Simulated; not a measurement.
# LuBi (Fm-3m): notebook, part 2 of 2

**3. Phonons, PBEsol**

input.yaml reads:

```yaml
crystal:
  lattice:
    - [0.0, 3.1019669897, 3.1019669897]
    - [3.1019669897, 0.0, 3.1019669897]
    - [3.1019669897, 3.1019669897, 0.0]
  atoms:
    - { symbol: Bi, position: [0.0, 0.0, 0.0] }
    - { symbol: Lu, position: [0.5, 0.5, 0.5] }
hamiltonian:
  xc: pbesol
  pseudopotentials: { kind: paw }
kpoints:
  mp_grid: { grid: [6, 6, 6] }
scf:
  occupations: { method: fermi_dirac, width: 0.05 }
phonons:
  method: dfpt
  qmesh: [2, 2, 2]
  temperatures: { t_max: 1000, t_step: 100 }
  qpath:
    path:
      - [[0.0, 0.0, 0.0], [0.5, 0.0, 0.5], [0.5, 0.25, 0.75], [0.375, 0.375, 0.75], [0.0, 0.0, 0.0], [0.5, 0.5, 0.5], [0.625, 0.25, 0.625], [0.5, 0.25, 0.75], [0.5, 0.5, 0.5], [0.375, 0.375, 0.75]]
      - [[0.625, 0.25, 0.625], [0.5, 0.0, 0.5]]
    npoints: 8
```

Potentials or basis: built-in PAW.

Command:

```bash
dft run input.yaml --threads 2 --pin off --max-ram 5632MiB --backend cpu --events-out ev --progress --plain --runs-dir out
```

What it wrote:

```text
Warning: RAYON_NUM_THREADS=2 ignored (pool sized by the plan → 2); use --threads N
Engine: dft, x86_64-unknown-linux-gnu
Pseudopotentials: kind: paw
Pseudopotential: Bi, paw, valence charge 15, recommended cutoff 420 eV (normal), Bi.paw
Pseudopotential: Lu, paw, valence charge 25, recommended cutoff 420 eV (normal), Lu.paw
Functional definition: PBEsol
  exchange = pbesol_x
  correlation = pbesol_c
Crystal: 2 atoms, lattice volume = 59.695 Å³
Basis set: ecut = 420 eV, 1211 PW (Γ), exchange–correlation on 60×60×60 points (8 copies of the dense FFT grid, shifted against one another)
Bands: 24, of which v1, the nominal top of the filled ones, is band 20 counted from 1 (19 counted from 0)
Symmetry: 48 space group operations
k-points: 16 of 216
Non-local potential: Bi, projectors of the file, l = 0: 2, l = 1: 2, l = 2: 2, l = 3: 2
Non-local potential: Lu, projectors of the file, l = 0: 3, l = 1: 2, l = 2: 2, l = 3: 3
PAW form: soft (Blöchl's): semilocal exchange-correlation on the pseudo side does not see the compensation charge
PAW frozen core: Bi, regenerated for the run's functional, and the local potential with it (the file was generated under x = pbe(κ = 0.804, μ = 0.2195149727645171), c = pbe(β = 0.06672455060314922))
PAW frozen core: Lu, regenerated for the run's functional, and the local potential with it (the file was generated under x = pbe(κ = 0.804, μ = 0.2195149727645171), c = pbe(β = 0.06672455060314922))
PAW one-centre angular grid: Bi, 590 points (default); XC on 64 Gauss nodes
PAW one-centre angular grid: Lu, 590 points (default); XC on 64 Gauss nodes
Initial density: superposition of atomic densities (neutral atoms: chi_scale 0, normalization atom), corrected by the library's trained network
Initial wavefunctions: pseudopotential atomic-orbital guess
Functional: x = pbesol(κ = 0.804, μ = 0.12345679012345678), c = pbesol(β = 0.046)
SCF iter   1: F=—  HF=-26854.981953 eV  |F-HF|=—  |Δ(HF+E_count)|=         —  Δρ=1.91e-3  dr2=2.35e-3  ethr=1.77e-3  ⟨swp⟩=5.1  Hψ=1823  notcnv=0
preconditioner: auto → none  [insulator: Δε(μ)=0.129 eV  Ē_g=15.660 eV  σ=0.050 eV  W_gap=0.54  n_scr=14 (ndim 8)  ℏωp=29.6 eV  f_vac=0.000  D(μ)=0.55/eV (n_scr^D=0)  ε∞_Penn≈4.6]
SCF iter   2: F=—  HF=-26854.978541 eV  |F-HF|=—  |Δ(HF+E_count)|=   3.41e-3  Δρ=6.82e-4  dr2=1.27e-4  ethr=5.88e-6  ⟨swp⟩=3.2  Hψ=1119  notcnv=0
SCF iter   3: F=—  HF=-26854.978623 eV  |F-HF|=—  |Δ(HF+E_count)|=   8.22e-5  Δρ=2.79e-4  dr2=2.27e-5  ethr=3.18e-7  ⟨swp⟩=2.5  Hψ=726  notcnv=0
SCF iter   4: F=—  HF=-26854.978641 eV  |F-HF|=—  |Δ(HF+E_count)|=   1.79e-5  Δρ=1.98e-4  dr2=1.32e-5  ethr=5.67e-8  ⟨swp⟩=3.0  Hψ=840  notcnv=0
SCF iter   5: F=—  HF=-26854.978613 eV  |F-HF|=—  |Δ(HF+E_count)|=   2.75e-5  Δρ=3.42e-5  dr2=9.19e-7  ethr=3.30e-8  ⟨swp⟩=2.1  Hψ=708  notcnv=0
SCF iter   6: F=—  HF=-26854.978608 eV  |F-HF|=—  |Δ(HF+E_count)|=   4.90e-6  Δρ=9.28e-6  dr2=2.32e-8  ethr=2.30e-9  ⟨swp⟩=2.0  Hψ=667  notcnv=0
SCF iter   7: F=—  HF=-26854.978608 eV  |F-HF|=—  |Δ(HF+E_count)|=  2.26e-10  Δρ=1.50e-6  dr2=5.22e-10  ethr=5.79e-11  ⟨swp⟩=2.8  Hψ=807  notcnv=0
SCF iter   8: F=—  HF=-26854.978608 eV  |F-HF|=—  |Δ(HF+E_count)|=  9.53e-10  Δρ=2.04e-7  dr2=4.86e-12  ethr=1.00e-12  ⟨swp⟩=7.7  Hψ=3357  notcnv=0
SCF iter   9: F=-26854.978608 eV  HF=-26854.978608 eV  |F-HF|=3.64e-12  |Δ(HF+E_count)|=  1.09e-11  Δρ=5.84e-8  dr2=4.13e-13  ethr=1.00e-12  ⟨swp⟩=7.0  Hψ=2155  notcnv=0
SCF 1 converged in 9 iterations: F = -26854.978608 eV  dr2 = 4.13e-13
Initial density: read from a saved state, or passed on in memory by an earlier SCF of this step, an earlier step, the calling program or the single point that the run made first
iter 1 solved again at ethr=1.60e-8 eV; its pass at ethr=3.10e-3 eV (dr2=6.39e-6 eV) is discarded
SCF iter   1: F=—  HF=-26854.978614 eV  |F-HF|=—  |Δ(HF+E_count)|=         —  Δρ=4.81e-7  dr2=1.02e-10  ethr=1.60e-8  ⟨swp⟩=6.0  Hψ=3733  notcnv=0
eigensolver tolerance schedule: the retry pair's looser diagonalisation over-reported the residual by 62628.16 of it (diagonalisation noise at 0.48 of the residual, at the tolerance the schedule requests for it); recorded, not acted on — ethr = c·dr2/N_el stays at c = 1.0e-1
preconditioner: auto → none  [insulator: Δε(μ)=0.137 eV  Ē_g=15.707 eV  σ=0.050 eV  W_gap=0.57  n_scr=14 (ndim 8)  ℏωp=29.6 eV  f_vac=0.000  D(μ)=0.52/eV (n_scr^D=0)  ε∞_Penn≈4.6]
SCF iter   2: F=—  HF=-26854.978608 eV  |F-HF|=—  |Δ(HF+E_count)|=   5.75e-6  Δρ=4.30e-7  dr2=1.41e-10  ethr=1.00e-12  ⟨swp⟩=4.9  Hψ=1526  notcnv=0
SCF iter   3: F=—  HF=-26854.978608 eV  |F-HF|=—  |Δ(HF+E_count)|=  6.91e-11  Δρ=2.32e-7  dr2=2.97e-11  ethr=1.00e-12  ⟨swp⟩=2.0  Hψ=525  notcnv=0
SCF iter   4: F=—  HF=-26854.978608 eV  |F-HF|=—  |Δ(HF+E_count)|=  3.64e-12  Δρ=1.47e-7  dr2=1.08e-11  ethr=1.00e-12  ⟨swp⟩=1.0  Hψ=384  notcnv=0
SCF iter   5: F=-26854.978608 eV  HF=-26854.978608 eV  |F-HF|=1.46e-11  |Δ(HF+E_count)|=  7.28e-12  Δρ=6.20e-8  dr2=1.53e-12  ethr=1.00e-12  ⟨swp⟩=5.4  Hψ=1485  notcnv=0
SCF 2 converged in 5 iterations: F = -26854.978608 eV  dr2 = 1.53e-12
phonons: the bands overlap, so this run is a metal and interpolates without the dipole-dipole term. If the crystal is really an insulator or semiconductor, its LO-TO splitting is missing
NSCF: frozen V_eff on 16 k-points
WARN: eigensolver did not converge in 3 slots of this pass, the one above among them; of largest residual over every band (k=0): 1 band(s) unlocked (lowest unlocked band 23, counted from 0; max residual 4.28e-4 eV among the unlocked bands, 4.28e-4 eV over every band); of lowest unlocked band (k=0): band 23
NSCF: frozen V_eff on 30 k-points
DFPT response loops at q = (0, 0, 0) (fractional): preconditioner auto → Kerker (q_TF=auto, 2.552 Å⁻¹) (partly filled bands, converged f_vac=0.000); β = 1.00, the filter's whole step (`scf.mixing.beta` (0.50) is not read by the response loops under this deck's `scf.mixing.preconditioner`; to damp them name `kerker` or `kerker_dos`, under which they read `scf.mixing.beta`, and type it under 1.00, their step now; both keys bind the ground state too); Broyden in place of MSR1
NSCF: frozen V_eff on 136 k-points
DFPT response loops at q = (0, 0, -0.5) (fractional): mixed as the last ones told, above
NSCF: frozen V_eff on 92 k-points
DFPT response loops at q = (0, -0.5, -0.5) (fractional): mixed as the last ones told, above
SCF converged after 9 iterations
Free energy (F): -26854.978608 eV
Harris-Foulkes:  -26854.978608 eV  (|F-HF|=3.64e-12)
Internal energy: -26854.974245 eV  (E = F + TS)
E sigma→0 (E₀):  -26854.976426 eV
Entropy (-TS):   -0.004364 eV (-2.182 meV/atom)
Fermi energy:    12.418116 eV
--- Per-component energies (eV) ---
  E_band       = -109.592488
  E_kinetic    = 722.614668
  E_local      = -8600.136610  (includes V_loc(G=0)·N_el)
  E_nonlocal   = 1141.468415
  E_hartree    = 3482.563756
  E_xc         = -366.108684
  E_vxc        = -401.116788  (∫ρ·V_xc dr)
  E_paw        = -17765.438877  (= ΣΔE_a)
  E_vpaw       = 62.450715  (= ΣTr[D̂ρ^β])
  E_aug_tail   = -0.000425  (compensation charges beyond the density's cutoff)
  E_ewald      = -5471.218408
  E_core_change = 1.281920  (= ΣΔE_core)
  E_smearing   = -0.004364  (= −TS)
  E_closure    = 0.000000  (closes the sum)
  Σ components = -26854.978608   (vs F -26854.978608, Δ=0.00e0)
--- Band table (eV; the first three rows and the last of 16) ---
  k-point 0: bands = ["-44.2858", "-14.9391", "-14.9391", "-14.9391", "-9.4924", "-9.4924", "-9.4330", "-9.4330", "-9.4330", "0.9382", "6.9513", "6.9513", "6.9513", "6.9567", "6.9827", "6.9827", "6.9827", "13.4830", "13.4830", "13.4830", "13.7377", "13.7377", "13.7377", "14.5233"]
  k-point 1: bands = ["-44.2856", "-14.9519", "-14.9438", "-14.9438", "-9.4835", "-9.4835", "-9.4309", "-9.4298", "-9.4298", "1.1954", "6.9502", "6.9583", "6.9583", "6.9594", "6.9794", "6.9794", "6.9829", "10.9198", "12.1912", "12.1912", "13.9347", "14.1387", "14.1387", "16.1285"]
  k-point 2: bands = ["-44.2852", "-14.9772", "-14.9532", "-14.9532", "-9.4658", "-9.4658", "-9.4267", "-9.4233", "-9.4233", "1.8148", "6.9574", "6.9656", "6.9710", "6.9710", "6.9757", "6.9757", "6.9834", "8.6626", "11.1436", "11.1436", "14.2913", "14.8718", "14.8718", "17.1141"]
  k-point 15: bands = ["-44.2848", "-14.9728", "-14.9635", "-14.9613", "-9.4916", "-9.4689", "-9.4326", "-9.4175", "-9.4107", "2.1847", "6.9605", "6.9634", "6.9681", "6.9718", "6.9749", "6.9752", "6.9849", "9.4694", "10.1811", "10.3352", "13.9561", "14.7037", "15.6486", "16.1604"]
--- Phonons (Γ-DFPT): 2 representative perturbations + reference (Σ response iterations 6) ---
  ASR residual: 6.814e-5 → 0.000e0 eV/Å²; symmetrization residual: 2.009e-5 eV/Å²
  ASR residual per site (eV/Å²): 6.03e-6 6.81e-5
  Γ frequencies (cm⁻¹): 0.00 0.00 0.00 109.51 109.51 109.51
--- Phonons (arbitrary-q DFPT): 3 irreducible q on the 2×2×2 mesh ---
  q = [0.0000, 0.0000, 0.0000] (star 1, of the zone-centre solve; hermiticity 9.57e-6, symmetrization 9.74e-12): -0.00 0.00 0.00 109.51 109.51 109.51
  q = [0.0000, 0.0000, -0.5000] (star 4, 2 solved perturbations on 68 of 216 k-point pairs; hermiticity 4.75e-13, symmetrization 1.45e-12): 74.06 74.06 84.59 84.59 99.91 116.24
  q = [0.0000, -0.5000, -0.5000] (star 3, 4 solved perturbations in 152 linear systems a pass and spin channel, the states on 46 of 216 k-point pairs; hermiticity 1.49e-5, symmetrization 5.94e-13): 37.84 37.84 39.77 100.24 100.24 119.06
  sum rule: each row above includes the acoustic sum rule's correction from the zone centre's row sums; it moved no ω² by more than (0.33 cm⁻¹)²
  mesh force constants: q→R imaginary residual 4.09e-17; ASR residual 6.814e-5 → 0.000e0 eV/Å²; symmetrization residual 5.329e-15 eV/Å²
  interpolated dispersion: 82 rows × 6 modes
  density of states and harmonic sums: on the 18×18×18 q-mesh, interpolated from the force constants of a 2×2×2 supercell (no non-analytic term)
  largest difference from the sums on the solved wave vectors: F 8.43e-2 eV, S 1.17e-4 and C_V 3.23e-5 eV/K
  zero-point energy: 0.030156 eV/cell   skipped modes (ω ≤ 0): 3   left out of the sums: 8.57e-5 of the cell's modes: C_V's classical limit lies that fraction below 3 k_B per atom; for a crystal, a wire or a layer, F and S can be off by more, and a phonons.interpolated_qmesh denser along its periods is the remedy for the sampling
```

Run time: 48 s. Hardware: 2 threads of AMD EPYC 7R43 (Zen 3), shared host; peak memory 0.69 GiB.

What came out:

| Quantity | Value |
| --- | --- |
| Free energy | -26854.9786 eV |
| Band gap on the k mesh | none (metal or under the smearing width) |
| Highest phonon frequency | 119 cm⁻¹ |

Levels at points of the mesh, in eV from the Fermi level:
```
             k point  band 16  band 17  band 18  band 19  band 20  band 21  band 22  band 23  band 24
  (0.00, 0.00, 0.00)    -5.44    -5.44     1.06     1.06     1.06     1.32     1.32     1.32     2.11
 (0.00, 0.00, -0.50)    -5.43    -5.42    -4.73    -1.64    -1.64     2.81     3.00     3.00     3.07
(0.00, -0.50, -0.50)    -5.44    -5.44    -3.21    -0.77    -0.77    -0.25     1.47     2.96     3.74
```

Phonon frequencies in cm⁻¹ (negative: imaginary):
| q point | frequencies |
| --- | --- |
| (0.000, 0.000, 0.000) | 0 0 0 110 110 110 |
| (0.000, 0.000, -0.500) | 74 74 85 85 100 116 |
| (0.000, -0.500, -0.500) | 38 38 40 100 100 119 |

Caveat: spin-orbit coupling is left out, which moves the levels of the heavy elements; the q mesh is small, so phonon branches between its points and thermal values are rough; the PAW data sets come from PBE, with cores solved anew for the run's functional, which leaves a small shift of forces and pressure; some levels weren't fully converged.

**4. Elastic constants, PBEsol**

input.yaml reads:

```yaml
crystal:
  lattice:
    - [0.0, 3.1019669897, 3.1019669897]
    - [3.1019669897, 0.0, 3.1019669897]
    - [3.1019669897, 3.1019669897, 0.0]
  atoms:
    - { symbol: Bi, position: [0.0, 0.0, 0.0] }
    - { symbol: Lu, position: [0.5, 0.5, 0.5] }
hamiltonian:
  xc: pbesol
  pseudopotentials: { kind: paw }
kpoints:
  mp_grid: { grid: [6, 6, 6] }
scf:
  occupations: { method: fermi_dirac, width: 0.05 }
output:
  forces: true
  stress: true
elastic:
  mode: clamped_ion
  stencil: two_point
```

Command:

```bash
dft run input.yaml --threads 2 --pin off --max-ram 5632MiB --backend cpu --events-out ev --progress --plain --runs-dir out
```

Wall time 9.9 s (2 threads of AMD EPYC 7R43 (Zen 3), shared host); peak memory 0.45 GiB.

The run converged. Its results:

| Property | Result |
| --- | --- |
| Free energy | -26854.9786 eV |
| Pressure | -1.9 GPa |
| Band gap on the k mesh | none (metal or under the smearing width) |
| Clamped-ion elastic constants C11, C12, C44 | 125, 16, 21 GPa |
| Voigt bulk modulus | 52 GPa |

Levels at points of the mesh, in eV from the Fermi level:
```csv
k point,band 16,band 17,band 18,band 19,band 20,band 21,band 22,band 23,band 24
"(0.00, 0.00, 0.00)",-5.44,-5.44,1.06,1.06,1.06,1.32,1.32,1.32,2.11
"(0.00, 0.00, -0.50)",-5.43,-5.42,-4.73,-1.64,-1.64,2.81,3.00,3.00,3.07
"(0.00, -0.50, -0.50)",-5.44,-5.44,-3.21,-0.77,-0.77,-0.25,1.47,2.96,3.74
```

Elastic tensor in Voigt notation (GPa, ions clamped, in the Cartesian axes of the cell as first typed):
```
125  16  16   0   0   0
 16 125  16   0   0   0
 16  16 125   0   0   0
  0   0   0  21   0   0
  0   0   0   0  21   0
  0   0   0   0   0  21
```

Caveat: elastic constants of metals need much finer meshes, so these are rough; spin-orbit coupling is left out, which moves the levels of the heavy elements; the PAW data sets come from PBE, with cores solved anew for the run's functional, which leaves a small shift of forces and pressure.

**5. Overview**

| task | spin | k mesh | points for each segment of the path | q mesh | atoms under strain | gap on the mesh (eV) | pressure (GPa) |
| --- | --- | --- | --- | --- | --- | --- | --- |
| band structure | SOC, no magnetisation | 8 × 8 × 8 | 14 | - | - | none | -2.4 |
| phonons | off | 6 × 6 × 6 | 8 | 2 × 2 × 2 | - | none | - |
| elastic constants | off | 6 × 6 × 6 | - | - | clamped | none | -1.9 |

Alike in all rows: level PBEsol; potentials or basis built-in PAW; cell as given; cutoff (eV) 420; smearing fermi-dirac 0.05 eV.

Caveats: the PAW data sets come from PBE, with cores solved anew for the run's functional, which leaves a small shift of forces and pressure; spin-orbit coupling is left out, which moves the levels of the heavy elements (some runs); some levels weren't fully converged (some runs); elastic constants of metals need much finer meshes, so these are rough (some runs).

Absolute energies hang on the potentials; compare differences alone.
